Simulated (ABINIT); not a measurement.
A calculation with ABINIT 10.8.3 (patched build) of BW (native input, structure typed inline):

File run.abi:

```
pp_dirpath "./"
pseudos "W.GGA_PBE-JTH.xml, B.GGA_PBE-JTH.xml"

acell 3*1.0 Angstrom
rprim
     1.5809060600    -4.2411156800     0.0000000000
     1.5809060600     4.2411156800     0.0000000000
     0.0000000000     0.0000000000     3.0951265000
ntypat 2
znucl 74 5
natom 4
typat 1 1 2 2
xred
     0.1446147700     0.8553852300     0.2500000000
     0.8553852300     0.1446147700     0.7500000000
     0.4389781600     0.5610218400     0.2500000000
     0.5610218400     0.4389781600     0.7500000000
chkprim 0
chksymtnons 0
tolsym 1.0e-6

ecut 435.382180 eV
pawecutdg 32.0

kptopt 1
ngkpt 9 9 9
nshiftk 1
shiftk 0.0 0.0 0.0

ixc 11

nband 21
occopt 3
tsmear 0.05 eV

nstep 100
tolvrs 1.0e-9

iomode 3
prtwf 0
prteig 0
prtebands 0
enunit 1
prtden 1
prtvha 1
prtvclmb 1
prtpot 1
```

Potentials or basis: JTH PAW PBE v2.0.

Launch:

```bash
$ abinit run.abi > log 2>&1
```

The cell comes from a database or a generator and needn't be the stable form of this composition.

Q: Write the same calculation in another form: ASE script, structure typed inline.

A: As run:

Contents of run.py:

```python
import json, os
import numpy as np
from ase.units import GPa
from ase.calculators.abinit import Abinit, AbinitProfile
from ase import Atoms

atoms = Atoms(['W', 'W', 'B', 'B'],
              cell=[[1.58090606, -4.24111568, 0.0], [1.58090606, 4.24111568, 0.0], [0.0, 0.0, 3.0951265]],
              scaled_positions=[[0.14461477, 0.85538523, 0.25], [0.85538523, 0.14461477, 0.75], [0.43897816, 0.56102184, 0.25], [0.56102184, 0.43897816, 0.75]],
              pbc=True)

profile = AbinitProfile(command='abinit', pp_paths=[os.path.abspath('pseudos')])
params = dict(
    pps='pawxml', xc='PBE',
    chksymtnons=0,
    tolsym=1e-06,
    ecut=435.3822,
    pawecutdg=870.7644,
    kptopt=1,
    ngkpt=[9, 9, 9],
    nshiftk=1,
    shiftk=[0.0, 0.0, 0.0],
    ixc=11,
    nband=21,
    occopt=3,
    tsmear=0.05,
    nstep=100,
    tolvrs=1e-09,
    prtwf=0,
    prtden=0,
)

atoms.calc = Abinit(profile=profile, directory='run', **params)
energy = atoms.get_potential_energy()
forces = atoms.get_forces()
stress = atoms.get_stress()
print(f'energy {energy:.6f} eV')
print('forces (eV/A)')
print(np.round(forces, 5))
print('stress (GPa, Voigt, tension positive)', np.round(stress / GPa, 4))
json.dump(dict(energy=energy, forces=forces.tolist(), stress=stress.tolist(), cell=atoms.cell.tolist(), frac=atoms.get_scaled_positions(wrap=False).tolist()), open('results.json', 'w'))
```

Potentials or basis: JTH PAW PBE v2.0.

Command:

```sh
$ python run.py
```

Both were run:

|  | native input, structure typed inline | ASE script, structure typed inline |
| --- | --- | --- |
| Pressure | 3.6 GPa | 3.6 GPa |
| Largest force | 0.040 eV/Å | 0.040 eV/Å |
| Band gap on the k mesh | none (metal or under the smearing width) | none (metal or under the smearing width) |
| Valence electrons inside the program's atomic spheres | W 11.84; B 1.85 | W 11.84; B 1.85 |

Keys that steer only the numerical path or the files written may differ.

Run times: of two timed runs behind this (PBE single point; inputs of 4 atoms), the shorter needed 97 s of wall time and the longer 98 s, on one thread of Arm Neoverse V1. The hosts were shared with other jobs.
